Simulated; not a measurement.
A first try at an all-electron equation of state of Sb, space group R-3m, using the Python package of the program (0.2.0).

`eos_lapw_sb.py`
```python
"""All-electron equation of state of Sb."""

import dft as az
from ase.eos import EquationOfState
from ase.units import GPa
import numpy as np

vectors0 = np.array([
    [2.1542, 1.24373, 3.758],
    [-2.1542, 1.24373, 3.758],
    [0.0, -2.48746, 3.758],
])
sites = [
    ("Sb", (0.23349, 0.23349, 0.23349)),
    ("Sb", (0.76651, 0.76651, 0.76651)),
]


def on_lattice(cell):
    crystal = az.Crystal(lattice=az.Lattice.of(cell))
    for symbol, position in sites:
        crystal = crystal.atom(symbol, position)
    return crystal


def main() -> None:
    volumes, energies = [], []
    for scale in np.linspace(0.92, 1.08, 5):
        cell = vectors0 * scale ** (1 / 3)
        job = (
            on_lattice(cell).calculation()
            .functional("PBEsol")
            .kpoints(4, 4)
            .occupations(az.OccupationsMethod.COLD)
            .pseudopotentials("all_electron", lapw=True)
        )
        report = job.run(threads=1).report
        volumes.append(abs(np.linalg.det(cell)) / len(sites))
        energies.append(report["free_energy_ev"] / len(sites))
        print(f"{scale:.3f} {volumes[-1]:9.4f} A^3/atom {energies[-1]:16.5f} eV/atom  (estimated basis error {1000 * report['lapw_basis_errors']['total_ev_per_atom']:.2f} meV/atom)")
    v0, e0, bulk = EquationOfState(volumes, energies, eos="birchmurnaghan").fit()
    print(f"V0 = {v0:.4f} A^3/atom, B0 = {bulk / GPa:.1f} GPa")


if __name__ == "__main__":
    main()
```

```console
$ python eos_lapw_sb.py
Traceback (most recent call last):
  File "eos_lapw_sb.py", line 46, in <module>
    main()
    ~~~~^^
  File "eos_lapw_sb.py", line 33, in main
    .kpoints(4, 4)
     ~~~~~~~^^^^^^
  ...
dft.errors.InputError: .kpoints: what is read by position is the divisions, one whole number for all three axes or three, or the one word "gamma", got (4, 4). The rest is named: spacing=, density=, length=, shift= (mesh steps: half a step is 0.5), center=, and points= for k-points listed one by one  [kpoints.mp_grid.grid]
$ echo $?
1
```
(Library frames cut from the traceback.)

What is wrong, and how is it mended?

The fault: the mesh has two divisions, not one or three. The correction:

```diff
--- before
+++ after
@@ -32,4 +32,4 @@
             .functional("PBEsol")
-            .kpoints(4, 4)
             .occupations(az.OccupationsMethod.COLD)
+            .kpoints(8, 8, 8)
             .pseudopotentials("all_electron", lapw=True)
```

After the fix:

```console
$ python eos_lapw_sb.py
DeckWarning: crystal.lattice, of which some number shows no typed digit to judge by, misses the space group found at crystal.symmetry.tolerance 1.0e-5 by more than rounding, which is why this is a [...]
0.920   27.7893 A^3/atom    -176291.77344 eV/atom  (estimated basis error 0.10 meV/atom)
0.960   28.9976 A^3/atom    -176291.80480 eV/atom  (estimated basis error 0.10 meV/atom)
1.000   30.2058 A^3/atom    -176291.81433 eV/atom  (estimated basis error 0.10 meV/atom)
1.040   31.4140 A^3/atom    -176291.80649 eV/atom  (estimated basis error 0.10 meV/atom)
1.080   32.6223 A^3/atom    -176291.78469 eV/atom  (estimated basis error 0.10 meV/atom)
V0 = 30.2251 A^3/atom, B0 = 57.4 GPa
```
(Warnings from the package without file and line, shortened, repeats left out.)

All-electron totals depend on functional, relativistic treatment and basis; only differences at equal settings carry meaning. Shape and fractional positions are held along the curve, so the bulk modulus is an upper value where they are free to relax. The mesh is modest for a metal, so energies can be off by several to tens of meV an atom and pressures by half a GPa or more; differences at equal mesh fare better. It ran for 2.2 min on 1 thread of Arm Neoverse V1 (shared host), peak memory 0.51 GiB.
